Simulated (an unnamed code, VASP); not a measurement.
**AsPt3 in VASP and in the unnamed code**

```
Pt As
1.0
     3.95958    0.00000    0.00000
     0.00000    3.95958    0.00000
     0.00000    0.00000    3.95958
Pt As
3 1
Direct
  0.50000 0.50000 0.00000
  0.50000 0.00000 0.50000
  0.00000 0.50000 0.50000
  0.00000 0.00000 0.00000
```

Change from the starting cell: volume scaled by 0.96.

Alike in both runs: task single point; functional PBE; k mesh 7 × 7 × 7; occupations fermi-dirac, width 0.05 eV; no spin polarisation.

|  | VASP | unnamed code |
| --- | --- | --- |
| version | VASP 6.6.1 | unnamed code |
| potentials or method | VASP PAW PBE potentials, release 64 (Pt, As) | unnamed-code PAW |
| plane-wave cutoff (eV) | 520 | 420 |
| valence electrons in the cell | 35 | 69 |

```csv
,VASP,unnamed code,unnamed code less VASP
gap on the k mesh at the Fermi level (eV),none,none,-
pressure (GPa),8.1,8.3,+0.24
```

A gap of «none» marks a metal or a gap that the smearing closes. The two sets of potentials don't hold the same shells in valence.

The runs have no spin-orbit coupling, so splittings on Pt are missing.

How long it took:

|  | VASP | unnamed code |
| --- | --- | --- |
| wall time | not given | 1.7 s |
| run on | 1 core | 2 threads |
| processor | AMD EPYC 9R45 (Zen 5) | Intel Xeon Platinum 8259CL (Skylake/Cascade Lake) |
| launch command | `mpirun -np 1 vasp_std > vasp.out` | `dft run input.yaml --threads 2 --pin off --max-ram 5120MiB --backend cpu --events-out ev --progress --plain --runs-dir out` |

Each run was timed once on a host shared with other jobs, which can slow it. A time includes anything else that the run computed. The unnamed code was a development build.
